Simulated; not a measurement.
# Competing collinear orders in Fe (Fmmm)

```
Fe
1.0
     1.49844    0.00000    1.96511
    -1.49844    1.94174    0.00000
    -2.99688   -1.94174    1.96511
Fe
2
Direct
  0.00000 0.00000 0.00000
  0.50000 0.50000 0.50000
```

Geometry: a structure from the Materials Project, repeated to hold the magnetic orders; nothing is relaxed.

Settings: r²SCAN, 11×11×7 k mesh, Fermi–Dirac smearing of 0.1 eV. PAW means the program on its default frozen-core files; LAPW is all-electron LAPW. Site moments are integrated in spheres about the atoms, whose radii differ between the methods. Start moments of the first PAW run (μB): Fe1 3, Fe2 3.

Energies count from the run that starts all moments parallel. Patterns list the atoms that start with 0.5 μB or more.

| start | ΔF PAW (meV/atom) | ΔF LAPW (meV/atom) | largest moment, PAW (μB) | M, PAW (μB/cell) | order at the end, PAW | P, PAW (GPa) |
| --- | --- | --- | --- | --- | --- | --- |
| Fe1↑, Fe2↑ | 0.0 | 0.0 | 2.76 | 5.24 | kept | 5.9 |
| Fe1↑, Fe2↓ | +356.4 | +352.5 | ? | 0.00 | kept | 3.4 |
| no spin polarisation | ? | – | 0.00 | 0.00 | – | -27.3 |

Problem. Fill in "ΔF PAW (meV/atom)" for the row "no spin polarisation".

Solution. +1087.6.

Problem. Give the missing entry: row "Fe1↑, Fe2↓", column "largest moment, PAW (μB)".

Solution. 2.51.

Problem. Map the PAW energies of the orders that kept their pattern on E = −Σ J s_i s_j over ordered pairs, with couplings only between Fe atoms 2.45–2.47 Å apart. What J follows?

Solution. Per Fe atom, ΔE = Σ J·(n_parallel state − n_order), where n is the mean of Σ s_i s_j over a shell: Fe1↑, Fe2↓ has ΔE = +356.4 meV and Δn = 8.0. This gives J(2.45–2.47 Å) = +44.55 meV, which fits exactly since there are as many orders as couplings. All other shells are lumped into these numbers, so they are effective couplings.

The lowest of these ends as follows. Site moments (μB): Fe1 2.76, Fe2 2.76. Cell moment 5.24 μB. Orders of other supercells weren't tried and can lie lower.

The PAW files were made with PBE; the program remakes their cores once for the run's functional and then keeps them frozen. The runs typed with the search for lower states off end where their start leads. r²SCAN is known to give itinerant transition metals moments and polarisation energies that are too large. The magnetic state is the one that this cell and start allow. It needn't be the compound's measured order, which may need a larger cell or be absent.

Cost: 5 timed runs behind this (inputs of 2 atoms) took 22 s to 3.5 min of wall time each (median 57 s), on one thread of Intel Xeon Platinum 8488C (Sapphire Rapids). Launch command: `dft run input.yaml --threads 1 --pin off --max-ram 3072MiB --backend cpu --events-out ev --progress --plain --runs-dir out`. The hosts were shared, so the times are rough. The program was a development build.
